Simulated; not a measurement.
# ZnPS3 (C2/m), generalised stacking fault

The calculation used DFT PBE+D3(BJ), scalar-relativistic, plane waves, PAW. The runs took a 420 eV cutoff, a Γ-centred 5×5×2 mesh and Gaussian smearing (0.05 eV). No spin polarisation. Energies are free energies at this smearing, counted from the undisturbed cell; pressure is positive in compression.

The starting cell (relaxed at this level; it needn't be the usual structure):

```xyz
20
Lattice="-2.9631 5.1332 -0.0002 -5.9262 0.0000 -0.0005 2.0121 0.0000 12.7558" Properties=species:S:1:pos:R:3 pbc="T T T"
Zn   -4.4172    3.4142    9.5664
Zn   -2.4601    3.4142    3.1887
Zn   -1.4541    1.7189    9.5666
Zn   -5.4232    1.7189    3.1885
P    -2.4627    0.0000    2.0871
P    -4.4198    0.0000    8.4648
P     1.5116    0.0000   10.6685
P    -2.4575    0.0000    4.2903
S    -3.4474    1.7103    1.5779
S    -5.4045    1.7103    7.9555
S    -3.4299    1.7103   11.1772
S    -1.4728    1.7103    4.7996
S    -0.4663    0.0000   11.1674
S    -4.4354    0.0000    4.7892
S    -0.4847    0.0000    1.5882
S    -2.4418    0.0000    7.9659
S    -0.4668    3.4229   11.1775
S    -4.4359    3.4229    4.7993
S    -6.4105    3.4229    1.5776
S    -2.4414    3.4229    7.9558
```

The cut lies on the cell's a–b face, a (0 0 1) plane (indices in the standard cell, whose axes needn't be the Cartesian ones shown) of area 30.42 Å², between layers 3.16 Å apart. Vector c is tilted by f times 1·a + 1·b (length 10.265 Å) with the atoms' Cartesian places fixed: one unrelaxed fault a cell.

| f | γ (mJ/m²) |
| --- | --- |
| 0.0000 | 0 |
| 0.0833 | 42 |
| 0.1667 | 86 |
| 0.2500 | 42 |
| 0.3333 | 1 |
| 0.4167 | 40 |
| 0.5000 | 86 |
| 0.5833 | 46 |
| 0.6667 | 1 |
| 0.7500 | 41 |
| 0.8333 | 88 |
| 0.9167 | 43 |

(1) Predict the shear traction, the slope of γ along the slip (GPa) at each point.

Answers

(1)
```
     f shear traction, the slope of γ along the slip (GPa)
0.0000                                                  0.0
0.0833                                                  0.8
0.1667                                                  0.0
0.2500                                                 -0.8
0.3333                                                  0.0
0.4167                                                  0.8
0.5000                                                  0.1
0.5833                                                 -0.8
0.6667                                                 -0.1
0.7500                                                  0.8
0.8333                                                  0.0
0.9167                                                 -0.8
```

Cost: 12 runs of about 7.6 core-minutes in all, on Intel Xeon Platinum 8581C (Emerald Rapids) (shared hosts).